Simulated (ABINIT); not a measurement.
# MnIr (P4/mmm) in ABINIT: relaxation of cell and atoms with LDA

Aim: the relaxation of cell and atoms of MnIr with LDA.

Everything below comes from runs of ABINIT 10.8.3 (patched build). Logs are shortened: lines on timing, memory, paths and dates and some standing lists are left out, and cuts for length are marked. The log counts tension as positive stress, the text compression.

**1. The structure**

It takes space group P4/mmm (No. 123, tetragonal). Conventional cell: a = 2.726 Å, b = 2.726 Å, c = 3.643 Å, α = 90.00°, β = 90.00°, γ = 90.00°. Ir (site symmetry 4/mmm) has 8 Mn at 2.65 Å and 4 Ir at 2.73 Å as nearest neighbours. Mn (site symmetry 4/mmm) is surrounded by 8 Ir at 2.65 Å and 4 Mn at 2.73 Å.

**2. Relaxation of cell and atoms, LDA, collinear spin, ferromagnetic start**

run.abi reads:

```
# Pseudopotentials
pp_dirpath "./"
pseudos "Ir.LDA_PW-JTH.xml, Mn.LDA_PW-JTH.xml"

# Structure
acell 2.7258966415 2.7258966415 3.643 Angstrom
rprim
     1.0000000000     0.0000000000     0.0000000000
     0.0000000000     1.0000000000     0.0000000000
     0.0000000000     0.0000000000     1.0000000000
ntypat 2
znucl 77 25
natom 2
typat 1 2
chkprim 0
chksymtnons 0
tolsym 1.0e-6
xred
            0.0            0.0            0.0
            1/2            1/2            1/2

# Plane-wave basis
ecut 707.496042 eV
pawecutdg 48.0
pawovlp -1
ecutsm 0.5

# k points
kptopt 1
ngkpt 8 8 5
nshiftk 1
shiftk 0.0 0.0 0.0

# Exchange and correlation
ixc 7

# Bands and occupations
nband 21
occopt 3
tsmear 0.00183747

# Spin
nsppol 2
spinat
     0.0000000000     0.0000000000     0.6000000000
     0.0000000000     0.0000000000     4.0000000000

# SCF cycle
nstep 80
tolvrs 1.0e-10

# Output
iomode 3
prteig 0
prtebands 0
prtwf 0
prtden 0

# Relaxation
ionmov 2
optcell 2
ntime 50
tolmxf 2.0e-5
dilatmx 1.08
```

Potentials or basis: JTH PAW LDA v2.0.

Started as:

```console
> abinit run.abi > log 2>&1
```

run.abo:

```text
.Version 10.8.3 of ABINIT
 Symmetries : space group P4/m m m (#123); Bravais tP (primitive tetrag.)
================================================================================
 Values of the parameters that define the memory need of the present run
     intxc =       0    ionmov =       2      iscf =      17    lmnmax =      18
     lnmax =       6     mgfft =      36  mpssoang =       3    mqgrid =    3001
     natom =       2  nloc_mem =       2    nspden =       2   nspinor =       1
    nsppol =       2      nsym =      16    n1xccc =       1    ntypat =       2
    occopt =       3   xclevel =       1
       mpw =        1481          nfft =       26244          nkpt =          45
 PAW method is used; the additional fine FFT grid is defined by:
   mgfftf=        48    nfftf =     62208
================================================================================
================================================================================

--------------------------------------------------------------------------------
------------- Echo of variables that govern the present computation ------------
--------------------------------------------------------------------------------
 -outvars: echo values of preprocessed input variables --------
            acell      5.1511981000E+00  5.1511981000E+00  6.8842722767E+00 Bohr
              amu      1.92220000E+02  5.49380500E+01
          chkprim           0
      chksymtnons           0
          dilatmx      1.08000000E+00
             ecut      2.60000000E+01 Hartree
           ecutsm      5.00000000E-01 Hartree
           ionmov           2
              ixc           7
         kptrlatt        8    0    0      0    8    0      0    0    5
          kptrlen      3.44213614E+01
            natom           2
            nband          21
            ngfft          27      27      36
          ngfftdg          36      36      48
             nkpt          45
           nspden           2
           nsppol           2
            nstep          80
             nsym          16
            ntime          50
           ntypat           2
           occopt           3
          optcell           2
        pawecutdg      4.80000000E+01 Hartree
          pawovlp     -1.0000000000E+00
           prtden           0
        prtebands           0
           prteig           0
            prtwf           0
          spgroup         123
           spinat      0.0000000000E+00  0.0000000000E+00  6.0000000000E-01
                       0.0000000000E+00  0.0000000000E+00  4.0000000000E+00
           tolmxf      2.00000000E-05
           tolsym      1.00000000E-06
           tolvrs      1.00000000E-10
           tsmear      1.83747000E-03 Hartree
            typat      1  2
           useylm           1
           xangst      0.0000000000E+00  0.0000000000E+00  0.0000000000E+00
                       1.3629483207E+00  1.3629483207E+00  1.8215000000E+00
            xcart      0.0000000000E+00  0.0000000000E+00  0.0000000000E+00
                       2.5755990500E+00  2.5755990500E+00  3.4421361383E+00
             xred      0.0000000000E+00  0.0000000000E+00  0.0000000000E+00
                       5.0000000000E-01  5.0000000000E-01  5.0000000000E-01
            znucl       77.00000   25.00000

================================================================================

 chkinp: Checking input parameters for consistency.

================================================================================
== DATASET  1 ==================================================================

--- !DatasetInfo
iteration_state: {dtset: 1, }
dimensions: {natom: 2, nkpt: 45, mband: 21, nsppol: 2, nspinor: 1, nspden: 2, mpw: 1481, }
cutoff_energies: {ecut:  26.0, pawecutdg:  48.0, }
electrons: {nelect:   3.00000000E+01, charge:   0.00000000E+00, occopt:   3.00000000E+00, tsmear:   1.83747000E-03, }
meta: {optdriver: 0, ionmov: 2, optcell: 2, iscf: 17, paral_kgb: 0, }
...

 Exchange-correlation functional for the present dataset will be:
  LDA: Perdew-Wang 92 LSD fit to Ceperley-Alder data - ixc=7
  J.P.Perdew and Y.Wang, PRB 45, 13244 (1992)

 Real(R)+Recip(G) space primitive vectors, cartesian coordinates (Bohr,Bohr^-1):
 R(1)=  5.1511981  0.0000000  0.0000000  G(1)=  0.1941296  0.0000000  0.0000000
 R(2)=  0.0000000  5.1511981  0.0000000  G(2)=  0.0000000  0.1941296  0.0000000
 R(3)=  0.0000000  0.0000000  6.8842723  G(3)=  0.0000000  0.0000000  0.1452586
 Unit cell volume ucvol=  1.8267308E+02 bohr^3
 Angles (23,13,12)=  9.00000000E+01  9.00000000E+01  9.00000000E+01 degrees

 Coarse grid specifications (used for wave-functions):

 getcut: wavevector=  0.0000  0.0000  0.0000  ngfft=  27  27  36
         ecut(hartree)=     30.326   => boxcut(ratio)=   2.03606

 Fine grid specifications (used for densities):

 getcut: wavevector=  0.0000  0.0000  0.0000  ngfft=  36  36  48
         ecut(hartree)=     55.987   => boxcut(ratio)=   2.07002

--- Pseudopotential description ------------------------------------------------
- pspini: atom type   1  psp file is ./Ir.LDA_PW-JTH.xml
 Pseudopotential format is: paw10
 basis_size (lnmax)=  6 (lmn_size= 18), orbitals=   0   0   1   1   2   2
 Spheres core radius: rc_sph= 2.51065676
 Shapefunction is SIN type: shapef(r)=[sin(pi*r/rshp)/(pi*r/rshp)]**2
 Radius for shape functions =  2.20407242
 Compensation charge density is not taken into account in XC energy/potential

- pspini: atom type   2  psp file is ./Mn.LDA_PW-JTH.xml
 Pseudopotential format is: paw10
 basis_size (lnmax)=  6 (lmn_size= 18), orbitals=   0   0   1   1   2   2
 Spheres core radius: rc_sph= 2.11191681
 Shapefunction is SIN type: shapef(r)=[sin(pi*r/rshp)/(pi*r/rshp)]**2
 Radius for shape functions =  1.80270168
 Compensation charge density is not taken into account in XC energy/potential

   1.90390927E+03                                ecore*ucvol(ha*bohr**3)
--------------------------------------------------------------------------------

================================================================================

=== [ionmov= 2] Broyden-Fletcher-Goldfarb-Shanno method (forces)
================================================================================

--- Iteration: ( 1/50) Internal Cycle: (1/1)
--------------------------------------------------------------------------------

---SELF-CONSISTENT-FIELD CONVERGENCE--------------------------------------------

--- !BeginCycle
iteration_state: {dtset: 1, itime: 1, icycle: 1, }
solver: {iscf: 17, nstep: 80, nline: 4, wfoptalg: 10, }
tolerances: {tolvrs: 1.00E-10, }
...
[... 758 lines left out ...]
  4.91143919404472E+00  0.00000000000000E+00  0.00000000000000E+00
  0.00000000000000E+00  4.91143919404472E+00  0.00000000000000E+00
  0.00000000000000E+00  0.00000000000000E+00  6.75547680355208E+00
 Unitary Cell Volume (ucvol) [Bohr^3]=  1.62957198700486E+02
 Angles (23,13,12)= [degrees]
  9.00000000000000E+01  9.00000000000000E+01  9.00000000000000E+01
 Lengths [Bohr]
  4.91143919404472E+00  4.91143919404472E+00  6.75547680355208E+00
 Stress tensor in cartesian coordinates (strten) [Ha/bohr^3]
  1.90111075520916E-07  0.00000000000000E+00  0.00000000000000E+00
  0.00000000000000E+00  1.90111075618060E-07  0.00000000000000E+00
  0.00000000000000E+00  0.00000000000000E+00  1.41998624789141E-07
 Total energy (etotal) [Ha]= -1.82302479506593E+02

 Difference of energy with previous step (new-old):
           Absolute (Ha)=-3.29998E-08
           Relative     =-1.81017E-10

 At Broyd/MD step   7, gradients are converged :
  max grad (force/stress) = 1.9011E-05 < tolmxf= 2.0000E-05 ha/bohr (free atoms)

================================================================================

 ----iterations are completed or convergence reached----

 Mean square residual over all n,k,spin=   21.105E-10; max=  39.886E-07
 reduced coordinates (array xred) for    2 atoms
       0.000000000000      0.000000000000      0.000000000000
       0.500000000000      0.500000000000      0.500000000000
 rms dE/dt=  0.0000E+00; max dE/dt=  0.0000E+00; dE/dt below (all hartree)
    1       0.000000000000      0.000000000000      0.000000000000
    2       0.000000000000      0.000000000000      0.000000000000

 cartesian coordinates (angstrom) at end:
    1      0.00000000000000     0.00000000000000     0.00000000000000
    2      1.29951084623053     1.29951084623053     1.78742218539919

 cartesian forces (hartree/bohr) at end:
    1     -0.00000000000000    -0.00000000000000    -0.00000000000000
    2     -0.00000000000000    -0.00000000000000    -0.00000000000000
 frms,max,avg= 0.0000000E+00 0.0000000E+00   0.000E+00  0.000E+00  0.000E+00 h/b

 cartesian forces (eV/Angstrom) at end:
    1     -0.00000000000000    -0.00000000000000    -0.00000000000000
    2     -0.00000000000000    -0.00000000000000    -0.00000000000000
 frms,max,avg= 0.0000000E+00 0.0000000E+00   0.000E+00  0.000E+00  0.000E+00 e/A
 length scales=  4.911439194045  4.911439194045  6.755476803552 bohr
              =  2.599021692461  2.599021692461  3.574844370798 angstroms
 Fermi (or HOMO) energy (hartree) =   0.49854   Average Vxc (hartree)=  -0.49847
 Magnetization (Bohr magneton)=  3.19309120E-01
 Total spin up =  1.51596546E+01   Total spin down =  1.48403454E+01
 Eigenvalues (hartree) for nkpt=  45  k points, SPIN UP:
 kpt#   1, nband= 21, wtk=  0.00313, kpt=  0.0000  0.0000  0.0000 (reduced coord)
  -2.39769   -1.32656   -1.31343   -1.31343   -1.26182   -1.25613   -1.25613    0.12088
   0.24534    0.24884    0.40099    0.40099    0.43333    0.48389    0.49777    0.55016
   0.56667    0.56667    0.60998    0.72988    0.98466
      occupation numbers for kpt#   1
   1.00000    1.00000    1.00000    1.00000    1.00000    1.00000    1.00000    1.00000
   1.00000    1.00000    1.00000    1.00000    1.00000    0.99966    0.60271    0.00000
   0.00000    0.00000    0.00000    0.00000    0.00000
 prteigrs : prtvol=0 or 1, do not print more k-points.

 Eigenvalues (hartree) for nkpt=  45  k points, SPIN DOWN:
 kpt#   1, nband= 21, wtk=  0.00313, kpt=  0.0000  0.0000  0.0000 (reduced coord)
  -2.38344   -1.32694   -1.31441   -1.31441   -1.24784   -1.24282   -1.24282    0.12190
   0.24739    0.24879    0.40433    0.40433    0.44022    0.49035    0.50870    0.55831
   0.57355    0.57355    0.61174    0.72971    0.98653
      occupation numbers for kpt#   1
   1.00000    1.00000    1.00000    1.00000    1.00000    1.00000    1.00000    1.00000
   1.00000    1.00000    1.00000    1.00000    1.00000    0.98852    0.00395    0.00000
   0.00000    0.00000    0.00000    0.00000    0.00000
 prteigrs : prtvol=0 or 1, do not print more k-points.

--- !EnergyTerms
iteration_state     : {dtset: 1, itime: 7, icycle: 1, }
comment             : Components of total free energy in Hartree
kinetic             :  2.25136895886363E+01
hartree             :  2.65971118818065E+01
xc                  : -7.47302153116858E+00
Ewald energy        : -1.49900571729866E+02
psp_core            :  1.16834928949672E+01
local_psp           : -8.45546722143042E+01
PAW spherical_terms : -1.16788312400721E+00
internal            : -1.82301854233936E+02
'-kT*entropy'       : -6.25578226111815E-04
total_energy        : -1.82302479812163E+02
total_energy_eV     : -4.96070319176891E+03
...

--- !EnergyTermsDC
iteration_state     : {dtset: 1, itime: 7, icycle: 1, }
comment             : '"Double-counting" decomposition of free energy'
band_energy         : -1.43189260498181E+01
Ewald energy        : -1.49900571729866E+02
psp_core            :  1.16834928949672E+01
xc_dc               : -2.45823324598674E+01
PAW spherical_terms : -5.18351658378213E+00
internal            : -1.82301853928367E+02
'-kT*entropy'       : -6.25578226111815E-04
total_energy_dc     : -1.82302479506593E+02
total_energy_dc_eV  : -4.96070318345394E+03
...

--- !EnergyTermsWithPAWCore
iteration_state     : {dtset: 1, itime: 7, icycle: 1, }
comment             : 'Components of total free energy, including PAW core contributions'
Total energy        : -1.89744300362341E+04
Total energy DC     : -1.89744300359286E+04
Total energy (eV)   : -5.16320544513310E+05
Total energy DC (eV): -5.16320544504995E+05
...

 Cartesian components of stress tensor (hartree/bohr^3)
  sigma(1 1)=  1.90111076E-07  sigma(3 2)=  0.00000000E+00
  sigma(2 2)=  1.90111076E-07  sigma(3 1)=  0.00000000E+00
  sigma(3 3)=  1.41998625E-07  sigma(2 1)=  0.00000000E+00

-Cartesian components of stress tensor (GPa)         [Pressure= -5.1214E-03 GPa]
- sigma(1 1)=  5.59326095E-03  sigma(3 2)=  0.00000000E+00
- sigma(2 2)=  5.59326095E-03  sigma(3 1)=  0.00000000E+00
- sigma(3 3)=  4.17774378E-03  sigma(2 1)=  0.00000000E+00

== END DATASET(S) ==============================================================
================================================================================

 -outvars: echo values of variables after computation  --------
            acell      4.9114391940E+00  4.9114391940E+00  6.7554768036E+00 Bohr
           etotal     -1.8230247951E+02
            fcart     -0.0000000000E+00 -0.0000000000E+00 -0.0000000000E+00
                      -0.0000000000E+00 -0.0000000000E+00 -0.0000000000E+00
           strten      1.9011107552E-07  1.9011107562E-07  1.4199862479E-07
                       0.0000000000E+00  0.0000000000E+00  0.0000000000E+00
           xangst      0.0000000000E+00  0.0000000000E+00  0.0000000000E+00
                       1.2995108462E+00  1.2995108462E+00  1.7874221854E+00
             xred      0.0000000000E+00  0.0000000000E+00  0.0000000000E+00
                       5.0000000000E-01  5.0000000000E-01  5.0000000000E-01
 Calculation completed.
```

It took 14 min on 1 thread of Arm Neoverse V1, shared host; peak memory 0.16 GiB.

Results:

| Quantity | Value |
| --- | --- |
| Free energy | -4960.7032 eV |
| Relaxed volume | 12.07 Å³/atom |
| Relaxed cell | a = 2.599 Å, b = 2.599 Å, c = 3.575 Å, α = 90.00°, β = 90.00°, γ = 90.00° |
| Space group after relaxing (to 0.05 Å) | P4/mmm (No. 123) |
| Energy gained by relaxing | 152.3 meV/atom |
| Ionic steps | 7 |
| Pressure after relaxing | 0.0 GPa |
| Band gap on the k mesh | none (metal or under the smearing width) |
| Net moment | 0.32 μB per cell |
| Site moments | Ir -0.05; Mn +0.36 μB |

The path:
```csv
step,energy change (eV),largest force (eV/Å),pressure (GPa),volume (Å³)
1,0.0000,0.0000,-27.96,27.07
2,-0.2764,0.0000,-9.38,24.82
3,-0.2981,0.0000,5.01,23.82
4,-0.3034,0.0000,0.25,24.12
5,-0.3043,0.0000,-0.11,24.15
6,-0.3047,0.0000,-0.05,24.15
7,-0.3047,0.0000,-0.01,24.15
```

Final structure:
```
Ir Mn
1.0
     2.59902    0.00000    0.00000
     0.00000    2.59902    0.00000
     0.00000    0.00000    3.57484
Ir Mn
1 1
Direct
  0.00000 0.00000 0.00000
  0.50000 0.50000 0.50000
```

Caveat: small starting moments can end in a higher magnetic state in this program; the volume moved by -11 % from the deposited cell, more than functionals usually miss; the moment fell far below its start of 4 μB, so a state of higher moment may lie lower in energy; the atomic spheres overlap. LDA usually gives volumes a few per cent too small.
